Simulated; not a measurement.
# Band structure of BaSi

```
CELL_PARAMETERS angstrom
2.47550 -5.89350 0.00000
2.47550 5.89350 0.00000
0.00000 0.00000 4.01900
ATOMIC_POSITIONS crystal
Ba 0.14200 0.85800 0.25000
Ba 0.85800 0.14200 0.75000
Si 0.44200 0.55800 0.25000
Si 0.55800 0.44200 0.75000
```

Atom numbers follow the list: Ba1, Ba2, Si3, Si4.

The cell is COD entry 1526652, as deposited and not checked against the literature; nothing was relaxed.

No spin–orbit coupling, which matters for the heavy atoms here.

All numbers below come from DFT, PBE, all-electron LAPW, scalar-relativistic.

Settings: a Γ-centred 7×7×8 k mesh, Fermi–Dirac smearing of 0.08 eV, basis error target 1 meV/atom, no spin polarisation.

Points in fractions of the reciprocal vectors of this cell: Γ (0, 0, 0), Y (-0.5, 0.5, 0), C0 (-0.294, 0.706, 0), Σ0 (0.294, 0.294, 0), Z (0, 0, 0.5), A0 (0.294, 0.294, 0.5), E0 (-0.294, 0.706, 0.5), T (-0.5, 0.5, 0.5). The path joins them by straight lines in the order Γ–Y–C0–Σ0–Γ–Z–A0–E0–T; legs that retrace an earlier one aren't tabulated. Energies are in eV from the Fermi level.

**Question.** Is there a gap?

**Answer.** None at this level of theory (metallic, semimetallic, or a small gap that the functional closes).

**Question.** List the levels between -5 and 3 eV at the symmetry points.

**Answer.** 
Γ: -4.98, -2.04, -1.77, -1.51, -0.75, 1.37, 1.48, 2.27, 2.77
Y: -1.99, -1.88, -1.32, -0.29, -0.24, 1.78, 1.99, 2.19, 2.81
C0: -4.20, -2.67, -2.16, -1.08, -0.93, 0.76, 0.97, 1.94, 1.97, 2.78, 2.97
Σ0: -4.20, -2.67, -2.16, -1.08, -0.93, 0.76, 0.97, 1.94, 1.97, 2.78, 2.97
Z: -2.25 (×2), -1.76 (×2), 0.31 (×2)
A0: -2.52 (×2), -0.94 (×2), 1.05 (×2), 2.58 (×2)
E0: -2.52 (×2), -0.94 (×2), 1.05 (×2), 2.58 (×2)
T: -2.40 (×2), -1.34 (×2), 0.79 (×2), 1.48 (×2), 1.65 (×2)

Cost: the run behind this (4 atoms in its input) took 94 s on one thread (processor not recorded). The program was a development build.
